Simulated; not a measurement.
BAs, DFT, PBE, all-electron LAPW, scalar-relativistic, run on 1 thread of Intel(R) Xeon(R) Platinum 8488C (Sapphire Rapids) on a shared host.

The cell is COD entry 9008833, as deposited and not checked against the literature; nothing was relaxed. The listed cell was then made from it by scaling, straining or moving an atom.

Command: `dft run input.yaml --threads 1 --pin off --max-ram 3072MiB --backend cpu --events-out ev --progress --plain --runs-dir out`

```yaml
crystal:
  lattice:
    - [0.023885, 2.4004425, 2.4004425]
    - [2.4004425, 0.023885, 2.4004425]
    - [2.4004425, 2.4004425, 0.023885]
  atoms:
    - { symbol: B, position: [0.0, 0.0, 0.0] }
    - { symbol: As, position: [0.75, 0.75, 0.75] }
kpoints:
  mp_grid: { grid: [15, 15, 15] }
  band_path:
    path:
      - [0.0, 0.0, 0.0]
      - [-0.5, -0.5, -0.5]
      - [-0.5, -0.247543133, -0.752456867]
      - [-0.247543133, 0.247543133, -0.5]
      - [0.0, 0.0, -0.5]
      - [0.0, 0.0, 0.0]
      - [0.0, 0.3737715665, -0.3737715665]
      - [-0.3737715665, 0.0, -0.6262284335]
      - [-0.5, 0.0, -0.5]
    npoints: 5
scf:
  occupations: { method: fermi_dirac, width: 0.03 }
hamiltonian:
  xc: pbe
  pseudopotentials: { kind: all_electron, lapw: { basis_error: 0.00025 } }
output:
  forces: true
  stress: true
  eigenvalues: true
```

Q: How large is the problem that the program sets up?

A: 344 irreducible k-points, 459 plane waves at Γ, 18 bands.

Q: Estimate the wall time and the peak memory.

A: 66 s of wall time for 7 SCF iterations, with a peak of 0.8 GiB. Times on shared machines scatter by tens of per cent.
